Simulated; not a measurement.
# Bands of ScBi

```
Sc Bi
1.0
     0.00000    3.01210    3.01210
     3.01210    0.00000    3.01210
     3.01210    3.01210    0.00000
Sc Bi
1 1
Direct
  0.50000 0.50000 0.50000
  0.00000 0.00000 0.00000
```

Atom numbers follow the list: Sc1, Bi2.

The cell is the one relaxed in the Materials Project (mp-570632), not relaxed further here; entries there can be hypothetical.

Spin–orbit coupling is left out, though it moves levels of the heavy atoms by tenths of an eV or more.

The calculation used DFT, r2SCAN, all-electron LAPW, scalar-relativistic.

The runs use a Γ-centred 10×10×10 k mesh, Fermi–Dirac smearing of 0.08 eV, basis error target 0.5 meV/atom, no spin polarisation.

Points in fractions of the reciprocal vectors of this cell: Γ (0, 0, 0), X (0.5, 0, 0.5), U (0.625, 0.25, 0.625), K (0.375, 0.375, 0.75), L (0.5, 0.5, 0.5), W (0.5, 0.25, 0.75). The path joins them by straight lines in the order Γ–X–U–K–Γ–L–W–X; legs that retrace an earlier one aren't tabulated. Energies are in eV from the Fermi level.

**Question.** Is there a gap?

**Answer.** none: bands cross the Fermi level, a metal.

**Question.** List the levels between -8 and 1 eV at the symmetry points.

**Answer.** 
Γ: 0.75 (×3), 0.98 (×2)
X: -3.96, -1.24 (×2), -0.34
U: -3.57, -3.23, -1.66, 0.79
K: -3.57, -3.23, -1.66, 0.79
L: -4.90, -1.90 (×2)
W: -3.16 (×2), -2.60

Timing: the run behind this (2 atoms in its input) took 24 s on one thread (processor not recorded). The program was a development build.
